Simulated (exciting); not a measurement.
# TiPd (P4/mmm) in exciting: reference runs

How does TiPd come out in PBEsol? The cell is run as given.

Program: exciting sodium. These are calculated values, not measurements. Logs are shortened: lines on timing, memory, paths and dates and some standing lists are left out, and cuts for length are marked.

## 1. Starting point

The structure is tetragonal, space group P4/mmm (No. 123). Conventional cell: a = 2.815 Å, b = 2.815 Å, c = 3.866 Å, α = 90.00°, β = 90.00°, γ = 90.00°. Pd (site symmetry 4/mmm) has 8 Ti at 2.77 Å and 4 Pd at 2.81 Å as nearest neighbours. Ti (site symmetry 4/mmm) has 8 Pd at 2.77 Å and 4 Ti at 2.81 Å as nearest neighbours.

The cell comes from a database or a generator and needn't be the stable form of this composition.

## 2. Single point, PBEsol

File input.xml:

```xml
<input>
  <title>TiPd</title>
  <structure speciespath="./" tshift="false">
    <crystal scale="1">
      <basevect>5.319029206108 0.000000000000 0.000000000000</basevect>
      <basevect>0.000000000000 5.319029206108 0.000000000000</basevect>
      <basevect>0.000000000000 0.000000000000 7.305235675972</basevect>
    </crystal>
    <species speciesfile="Pd.xml" rmt="2.3">
      <atom coord="0.500000000000 0.500000000000 0.500000000000"/>
    </species>
    <species speciesfile="Ti.xml" rmt="2">
      <atom coord="0.000000000000 0.000000000000 0.000000000000"/>
    </species>
  </structure>
  <groundstate do="fromscratch" ngridk="9 9 7" rgkmax="9" gmaxvr="14" lmaxapw="10" lmaxmat="10" lmaxvr="8" xctype="GGA_PBE_SOL" stype="Fermi Dirac" swidth="0.00183747" nempty="18" ValenceRelativity="iora*" epsengy="1e-05" epspot="1e-05" maxscl="60" tforce="true" outputlevel="normal"/>
</input>
```

Potentials or basis: all-electron LAPW+lo, shipped species files, valence relativity iora*.

Launch:

```
$ OMP_NUM_THREADS=1 exciting_smp
```

INFO.OUT:

```text
================================================================================
EXCITING SODIUM started
[... 10 lines left out ...]

 Lattice vectors (cartesian) :
      5.3190292061      0.0000000000      0.0000000000
      0.0000000000      5.3190292061      0.0000000000
      0.0000000000      0.0000000000      7.3052356760

 Reciprocal lattice vectors (cartesian) :
      1.1812654272      0.0000000000      0.0000000000
      0.0000000000      1.1812654272      0.0000000000
      0.0000000000      0.0000000000      0.8600934434

 Unit cell volume                           :     206.6802514966
 Brillouin zone volume                      :       1.2001640778

 Species :    1 (Pd)
     parameters loaded from                 :    Pd.xml
     name                                   :    palladium
     nuclear charge                         :     -46.00000000
     electronic charge                      :      46.00000000
     atomic mass                            :  193991.79260000
     muffin-tin radius                      :       2.30000000
     # of radial points in muffin-tin       :     350

     atomic positions (lattice) :
       1 :   0.50000000  0.50000000  0.50000000

 Species :    2 (Ti)
     parameters loaded from                 :    Ti.xml
     name                                   :    titanium
     nuclear charge                         :     -22.00000000
     electronic charge                      :      22.00000000
     atomic mass                            :   87256.20311000
     muffin-tin radius                      :       2.00000000
     # of radial points in muffin-tin       :     350

     atomic positions (lattice) :
       1 :   0.00000000  0.00000000  0.00000000

 Total number of atoms per unit cell        :       2

 Spin treatment                             :    spin-unpolarised

 Number of Bravais lattice symmetries       :      16
 Number of crystal symmetries               :      16

 k-point grid                               :       9    9    7
 Total number of k-points                   :      60
[... 34 lines left out ...]

 Using multisecant Broyden potential mixing
[... 6 lines left out ...]
* Groundstate module started                                                   *
********************************************************************************
 Output level for this task is set to normal

++++++++++++++++++++++++++++++++++++++++++++++++++++++++++++++++++++++++++++++++
[... 5 lines left out ...]
+ SCF iteration number :    1                                                  +
++++++++++++++++++++++++++++++++++++++++++++++++++++++++++++++++++++++++++++++++
 Total energy                               :     -5844.24195187
 _______________________________________________________________
 Fermi energy                               :         0.41030748
 Kinetic energy                             :      6160.41780138
 Coulomb energy                             :    -11822.98072860
 Exchange energy                            :      -177.80500415
 Correlation energy                         :        -3.87402050
[... 560 lines left out ...]
 RMS change in effective potential (target) :  0.160569E-07  ( 0.100000E-04)
 Absolute change in total energy   (target) :  0.535847E-07  ( 0.100000E-04)
 Charge distance                   (target) :  0.904814E-08  ( 0.100000E-04)
 Abs. change in max-nonIBS-force   (target) :   0.00000      ( 0.500000E-04)

++++++++++++++++++++++++++++++++++++++++++++++++++++++++++++++++++++++++++++++++
| Convergency criteria checked for the last 2 iterations                       +
| Convergence targets achieved. Performing final SCF iteration                 +
++++++++++++++++++++++++++++++++++++++++++++++++++++++++++++++++++++++++++++++++
 Total energy                               :     -5897.52892162
 _______________________________________________________________
 Fermi energy                               :         0.39329453
 Kinetic energy                             :      6128.20074637
 Coulomb energy                             :    -11842.79192844
 Exchange energy                            :      -179.05435666
 Correlation energy                         :        -3.88338289

 DOS at Fermi energy (states/Ha/cell)       :        62.32642981

 Electron charges :
     core                                   :        38.00000000
     core leakage                           :         0.00000013
     valence                                :        30.00000000
     interstitial                           :         4.17241843
     charge in muffin-tin spheres :
                  atom     1    Pd          :        44.33144592
                  atom     2    Ti          :        19.49613564
     total charge in muffin-tins            :        63.82758157
     total charge                           :        68.00000000

++++++++++++++++++++++++++++++++++++++++++++++++++++++++++++++++++++++++++++++++
+ Self-consistent loop stopped                                                 +
++++++++++++++++++++++++++++++++++++++++++++++++++++++++++++++++++++++++++++++++
 STATE.OUT is written

--------------------------------------------------------------------------------
- Writing atomic positions and forces                                          -
--------------------------------------------------------------------------------

 Atomic positions (lattice) :
 atom     1  Pd  :     0.50000000    0.50000000    0.50000000
 atom     2  Ti  :     0.00000000    0.00000000    0.00000000

 Total atomic forces including IBS (cartesian) :
 atom     1  Pd  :     0.00000000    0.00000000    0.00000000
 atom     2  Ti  :     0.00000000    0.00000000    0.00000000

 Atomic force components including IBS (cartesian) :
 atom     1  Pd  :     0.00000000    0.00000000    0.00000000   HF force
                 :    -0.00000000    0.00000000    0.00000000   core correction
                 :     0.00000000    0.00000000    0.00000000   IBS correction
 atom     2  Ti  :    -0.00000000    0.00000000    0.00000000   HF force
                 :     0.00000000    0.00000000    0.00000000   core correction
                 :    -0.00000000    0.00000000    0.00000000   IBS correction

********************************************************************************
* Groundstate module stopped                                                   *
********************************************************************************

--------------------------------------------------------------------------------
- CAUTION! Warnings have been written in file WARNING.OUT !                    -
--------------------------------------------------------------------------------
================================================================================
| EXCITING SODIUM stopped                                                      =
================================================================================
```

LINENGY.OUT:

```text
Species :    1 (Pd), atom :    1
 APW functions :
  l =  0, order =  1 :   0.4975000000
  l =  1, order =  1 :    1.017500000
  l =  2, order =  1 :   0.1725000000
  l =  3, order =  1 :   0.1500000000
  l =  3, order =  2 :   0.1500000000
  l =  4, order =  1 :   0.1500000000
[... 11 lines left out ...]
  l = 10, order =  1 :   0.1500000000
  l = 10, order =  2 :   0.1500000000
[... 35 lines left out ...]
 local-orbital functions :
  l.o. =  1, l =  0, order =  1 :    1.222500000
  l.o. =  1, l =  0, order =  2 :    1.222500000
  l.o. =  2, l =  1, order =  1 :  -0.7987500000
  l.o. =  2, l =  1, order =  2 :  -0.7987500000
  l.o. =  3, l =  2, order =  1 :   0.3250000000
  l.o. =  3, l =  2, order =  2 :   0.3250000000
  l.o. =  4, l =  0, order =  1 :    1.222500000
  l.o. =  4, l =  0, order =  2 :    1.222500000
  l.o. =  4, l =  0, order =  3 :   -1.683450000
  l.o. =  5, l =  1, order =  1 :  -0.7987500000
  l.o. =  5, l =  1, order =  2 :  -0.7987500000
  l.o. =  5, l =  1, order =  3 :  -0.7959000000
```

WARNINGS.OUT:

```text
Inversion symmetry is present. Consider using input%groundstate%solver%type = "inversionsymmetry"
```

Wall time 3.5 min (1 thread of Arm Neoverse V1, shared host); peak memory 0.13 GiB.

What came out:

```
Free energy                                       : -160479.9558 eV
Band gap on the k mesh                            : none (metal or under the smearing width)
All electrons inside the program's atomic spheres : Pd 44.33; Ti 19.50 (radii Pd 2.3, Ti 2.0 bohr)
```

Levels at points of the mesh, in eV from the Fermi level:
| k point | band 12 | band 13 | band 14 | band 15 | band 16 | band 17 | band 18 | band 19 |
| --- | --- | --- | --- | --- | --- | --- | --- | --- |
| (0.00, 0.00, 0.00) | -2.91 | -2.91 | -1.84 | -0.47 | 0.64 | 2.74 | 2.74 | 3.01 |

Caveat: the log's total energy holds no entropy term; the free energy is that total less TS from the occupations.
